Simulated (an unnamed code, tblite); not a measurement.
YBrO: GFN2-xTB, run from Python

These are simulated results from tblite 0.8.0, not measurements. The cell began as a database structure and was relaxed with r2SCAN+rVV10 in plane waves (unnamed code). It may be hypothetical. All runs are without spin polarisation.

Space group P4/nmm (No. 129), tetragonal; conventional cell a = 3.833 Å, c = 8.206 Å, 20.09 Å³ an atom. Y has 4 O at 2.22 Å and 4 Br at 3.16 Å; Br has 4 Y at 3.16 Å; O has 4 Y at 2.22 Å.

tblite solves periodic systems at the zone centre alone, so the script builds a cluster of 3×3×1 conventional cells (54 atoms), which folds in a coarse mesh of k points.

Input script:

```python
import json
from ase import Atoms
from ase.build import make_supercell
from ase.units import Bohr, GPa, Hartree
from tblite.interface import Calculator

atoms = Atoms(['Y', 'Y', 'Br', 'Br', 'O', 'O'],
              cell=[[3.83307304, 0.0, 0.0], [0.0, 3.83307304, 0.0], [0.0, 0.0, 8.20579358]],
              scaled_positions=[[0.0, 0.5, 0.137190944], [0.5, 0.0, 0.862809056], [0.0, 0.5, 0.664550699], [0.5, 0.0, 0.335449301], [0.0, 0.0, 0.0], [0.5, 0.5, 0.0]],
              pbc=True)
cluster = make_supercell(atoms, [[3, 0, 0], [0, 3, 0], [0, 0, 1]])
calc = Calculator('GFN2-xTB', cluster.numbers, cluster.positions / Bohr, lattice=cluster.cell[:] / Bohr, periodic=cluster.pbc)
calc.set('temperature', 0.02 / Hartree)
calc.set('max-iter', 150)
res = calc.singlepoint()
levels = res.get('orbital-energies') * Hartree
nv = round(res.get('orbital-occupations').sum() / 2)
cells = len(cluster) // len(atoms)
out = {'energy_per_cell': res.get('energy') * Hartree / cells, 'homo': levels[nv - 1], 'lumo': levels[nv],
       'stress': (-res.get('virial') * Hartree / cluster.get_volume() / GPa).tolist(), 'charges': res.get('charges')[:len(atoms)].tolist(), 'electrons': 2 * nv / cells}
json.dump(out, open('results.json', 'w'))
for key, value in out.items():
    print(key, value)
```

Command: `python run.py`.

The log:

```
------------------------------------------------------------
  cycle        total energy    energy error   density error
------------------------------------------------------------
      1     -168.0604441179  -1.6820536E+02   8.8846337E-01
      2     -172.2952428498  -4.2347987E+00   7.7496414E-01
      3     -161.3457139442   1.0949529E+01   4.1603978E-01
      4     -168.9417163676  -7.5960024E+00   3.8995595E-01
      5     -171.1552246790  -2.2135083E+00   1.8148325E-01
      6     -172.3880846615  -1.2328600E+00   6.5640460E-02
      7     -172.5106566466  -1.2257199E-01   2.0673729E-02
      8     -171.8888778196   6.2177883E-01   1.0685684E-01
      9     -171.9396717634  -5.0793944E-02   1.0245591E-01
     10     -172.1452747150  -2.0560295E-01   8.2467495E-02
     11     -172.3958704133  -2.5059570E-01   4.8061673E-02
     12     -172.4602656946  -6.4395281E-02   3.3591879E-02
     13     -172.4868018892  -2.6536195E-02   2.4998403E-02
     14     -172.5048134965  -1.8011607E-02   1.7032782E-02
     15     -172.5059827319  -1.1692354E-03   1.6375615E-02
     16     -172.5065346563  -5.5192443E-04   1.6035249E-02
     17     -172.5115272007  -4.9925444E-03   1.2110439E-02
     18     -172.5138734943  -2.3462936E-03   9.8349118E-03
     19     -172.5154021090  -1.5286147E-03   8.1724693E-03
     20     -172.5163070985  -9.0498955E-04   6.9978295E-03
     21     -172.5158974771   4.0962139E-04   7.5481436E-03
     22     -172.5166014395  -7.0396232E-04   6.5677475E-03
     23     -172.5169939727  -3.9253325E-04   5.9533585E-03
     24     -172.5169203224   7.3650319E-05   6.0707786E-03
     25     -172.5186932266  -1.7729042E-03   1.3919386E-03
     26     -172.5187599567  -6.6730037E-05   8.1385867E-04
     27     -172.5187765227  -1.6566023E-05   5.7449939E-04
     28     -172.5187844191  -7.8964246E-06   4.2341457E-04
     29     -172.5187838566   5.6247683E-07   4.3650042E-04
     30     -172.5187883874  -4.5307433E-06   3.2945456E-04
     31     -172.5187890492  -6.6183301E-07   3.0224037E-04
     32     -172.5187852680   3.7812102E-06   4.1790170E-04
     33     -172.5187748827   1.0385254E-05   5.8250968E-04
     34     -172.5187782776  -3.3948366E-06   5.1991695E-04
     35     -172.5187768309   1.4466700E-06   5.4578191E-04
     36     -172.5187724676   4.3633643E-06   6.1774817E-04
     37     -172.5187733046  -8.3703819E-07   6.0411315E-04
     38     -172.5187688174   4.4871651E-06   6.7669837E-04
     39     -172.5187526357   1.6181742E-05   8.8301968E-04
     40     -172.5187616766  -9.0409517E-06   7.5164618E-04
     41     -172.5187758928  -1.4216211E-05   5.2816869E-04
     42     -172.5187773565  -1.4636908E-06   4.9676569E-04
     43     -172.5187818419  -4.4854019E-06   3.9614554E-04
     44     -172.5187785755   3.2664361E-06   4.7065303E-04
     45     -172.5187858826  -7.3070861E-06   2.7210271E-04
     46     -172.5187858900  -7.3783042E-09   2.7183320E-04
     47     -172.5187883783  -2.4883522E-06   1.5062276E-04
     48     -172.5187889832  -6.0487488E-07   1.0259129E-04
     49     -172.5187889849  -1.6960939E-09   1.0122965E-04
     50     -172.5187890483  -6.3372937E-08   9.4606072E-05
     51     -172.5187889845   6.3778316E-08   9.9342462E-05
     52     -172.5187893410  -3.5646835E-07   2.8668739E-05
     53     -172.5187893409   2.0293101E-11   2.8664310E-05
     54     -172.5187893361   4.8284221E-09   2.1804184E-05
     55     -172.5187893035   3.2641452E-08   2.8559450E-05
     56     -172.5187893319  -2.8409232E-08   1.7299284E-05
------------------------------------------------------------

energy_per_cell -521.6083747740054
homo -11.100110541749107
lumo -9.936024718372586
stress [[3.9115654765408894, -1.1391642043366613e-06, 1.2389800532967606e-06], [-1.1391642043617307e-06, 3.9115654765477084, -1.2447510571814418e-06], [1.2389800532832674e-06, -1.244751057450376e-06, -10.161740978275581]]
charges [0.7032721643501504, 0.703267079686675, -0.07105888954949871, -0.07105905014284597, -0.6322110693092209, -0.6322080829844636]
electrons 32.0
```

The cycle table is in hartree for the whole cluster, and the lines after it are in eV (the energy for one cell). The printed stress is in GPa and positive in compression, and the pressure is its mean diagonal.

GFN2-xTB gives a gap of 1.16 eV. On the same cell, plane-wave PBE (unnamed code, 6×6×4 k points and the special points) gives a gap of 4.39 eV and r2SCAN a gap of 4.96 eV; on shared hosts these took about 8.7 and 20 core-seconds on the 6-atom cell. Semilocal gaps usually lie below measured ones. xTB was fitted to molecules, so gaps, charges and pressures of solids can be far off, and the gap also depends on the size of the cluster.

The same script was run on cells scaled at fixed shape and fractional coordinates:

```csv
volume (Å³/atom),energy (meV/atom),"pressure (GPa, positive in compression)",gap (eV)
17.68,-25.3,-4.68,1.19
18.89,-6.6,-1.23,1.17
20.09,0.0,-0.78,1.16
21.30,6.8,-0.95,1.16
22.51,16.6,-1.57,1.16
```

The minimum lies beyond the smallest of these volumes.

xTB was fitted mostly to molecules, and a small cluster samples few k points, so gaps, pressures and kinks along a curve can be far from a solid's.

Spin-orbit coupling is left out.
